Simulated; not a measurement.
Exchange in ZrCoF$_{6}$ by functional

```yaml
crystal:
  lattice:
    - [5.46600, 3.15580, 9.32133]
    - [-2.73300, 1.57790, 4.66067]
    - [0.00000, -3.15580, 4.66067]
  atoms:
    - { symbol: Zr, position: [0.25000, 0.50000, 0.50000] }
    - { symbol: Co, position: [0.00000, 0.00000, 0.00000] }
    - { symbol: F, position: [0.08400, 0.33300, 0.75100] }
    - { symbol: F, position: [0.37550, 0.16800, 0.33300] }
    - { symbol: F, position: [0.16650, 0.75100, 0.16800] }
    - { symbol: F, position: [0.41600, 0.66700, 0.24900] }
    - { symbol: F, position: [0.12450, 0.83200, 0.66700] }
    - { symbol: F, position: [0.33350, 0.24900, 0.83200] }
    - { symbol: Zr, position: [0.75000, 0.50000, 0.50000] }
    - { symbol: Co, position: [0.50000, 0.00000, 0.00000] }
    - { symbol: F, position: [0.58400, 0.33300, 0.75100] }
    - { symbol: F, position: [0.87550, 0.16800, 0.33300] }
    - { symbol: F, position: [0.66650, 0.75100, 0.16800] }
    - { symbol: F, position: [0.91600, 0.66700, 0.24900] }
    - { symbol: F, position: [0.62450, 0.83200, 0.66700] }
    - { symbol: F, position: [0.83350, 0.24900, 0.83200] }
```

The same starts (parallel, antiparallel patterns that fit this cell, and no moments) were run with plane-wave PAW DFT (atoms fixed, collinear spin, no spin-orbit coupling; 3×5×5 Γ-centred mesh, fermi-dirac occupations of width 0.050 eV) at these levels: r2SCAN, 500 eV; r2SCAN with U_eff = 3.0 eV on Co d (all-electron-ortho-atomic projectors), 500 eV.

Q: How do order, exchange and moments depend on the level?

A: The runs give, at zero smearing:

```
     level               lowest state  mean moment on Co (μB)  parallel less best compensated antiparallel (meV per Co)  gain over no moments (meV per Co)
    r2SCAN  antiparallel, compensated                    2.63                                                        +2                               2081
r2SCAN + U  antiparallel, compensated                    2.65                                                        +1                               3043
```

Site moments are taken in small spheres that don't touch (radius about 0.4 of the atom's shortest bond), so those of the magnetic atoms read low. The two orders aren't resolved at any level: the difference runs from +1 to +2 meV per Co.

The cell is that of a Crystallography Open Database entry, unchanged but doubled along one cell vector so that moments can oppose.

Caveats: only orders that fit this cell were tried, so the true order may need a larger cell or canted moments; atoms and cell are held at the entry's values; differences under about 5 meV per magnetic atom weren't tested against a denser mesh or another U, and are taken as unresolved; the U is a value in common use, not computed for this crystal; the state without moments isn't the paramagnet, so the last column is no ordering energy, and a U inflates it; the nearest magnetic atoms form triangles, which frustrates antiparallel coupling, so the true order may be non-collinear or need another cell.
